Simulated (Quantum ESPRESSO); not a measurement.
Here is a Quantum ESPRESSO 7.5 calculation.

The input pw.in:

```
&CONTROL
  calculation = 'scf'
  prefix = 'pwscf'
  outdir = './tmp'
  pseudo_dir = './pseudo'
  tprnfor = .true.
  disk_io = 'low'
/
&SYSTEM
  ibrav = 0
  nat = 1
  ntyp = 1
  ecutwfc = 75
  nbnd = 11
  input_dft = 'pbe0'
  occupations = 'smearing'
  smearing = 'fd'
  degauss = 0.00367493
  nqx1 = 4
  nqx2 = 4
  nqx3 = 4
  ecutfock = 150
  exx_fraction = 0.1
/
&ELECTRONS
  conv_thr = 1d-07
  electron_maxstep = 120
  mixing_beta = 0.5
  adaptive_thr = .true.
/
ATOMIC_SPECIES
Al    26.9815 Al_ONCV_PBE-1.2.upf
CELL_PARAMETERS angstrom
   0.0000000000    2.0248050000    2.0248050000
   2.0248050000    0.0000000000    2.0248050000
   2.0248050000    2.0248050000    0.0000000000
ATOMIC_POSITIONS crystal
Al     0.0000000000    0.0000000000    0.0000000000
K_POINTS automatic
4 4 4 0 0 0
```

File pp_density.in:

```
&INPUTPP
  prefix = 'pwscf'
  outdir = './tmp'
  filplot = 'density.dat'
  plot_num = 0
/
&PLOT
  nfile = 1
  filepp(1) = 'density.dat'
  iflag = 3
  output_format = 6
  fileout = 'density.cube'
/
```

File pp_potential.in:

```
&INPUTPP
  prefix = 'pwscf'
  outdir = './tmp'
  filplot = 'potential.dat'
  plot_num = 11
/
&PLOT
  nfile = 1
  filepp(1) = 'potential.dat'
  iflag = 3
  output_format = 6
  fileout = 'potential.cube'
/
```

The input pp_elf.in:

```
&INPUTPP
  prefix = 'pwscf'
  outdir = './tmp'
  filplot = 'elf.dat'
  plot_num = 8
/
&PLOT
  nfile = 1
  filepp(1) = 'elf.dat'
  iflag = 3
  output_format = 6
  fileout = 'elf.cube'
/
```

Potentials or basis: SG15 PBE 1.2.

Command:

```bash
$ OMP_NUM_THREADS=1 mpirun -n 2 pw.x -nk 2 -in pw.in > pw.out
$ OMP_NUM_THREADS=1 mpirun -n 1 pp.x -in pp_density.in > pp_density.out
$ OMP_NUM_THREADS=1 mpirun -n 1 pp.x -in pp_potential.in > pp_potential.out
$ OMP_NUM_THREADS=1 mpirun -n 1 pp.x -in pp_elf.in > pp_elf.out
```

Problem. What does it give for the band gap on the k mesh?

Solution. None (metal or under the smearing width).

Caveat: the k mesh is coarse (spacing up to 0.67 Å⁻¹), so the values aren't converged, least of all with exact exchange; the mesh is coarse for exact exchange, which widens gaps.

Time and hardware: the PBE0 single point behind this took 41 s of wall time on 2 MPI ranks of Arm Neoverse V1. The host was shared with other jobs.
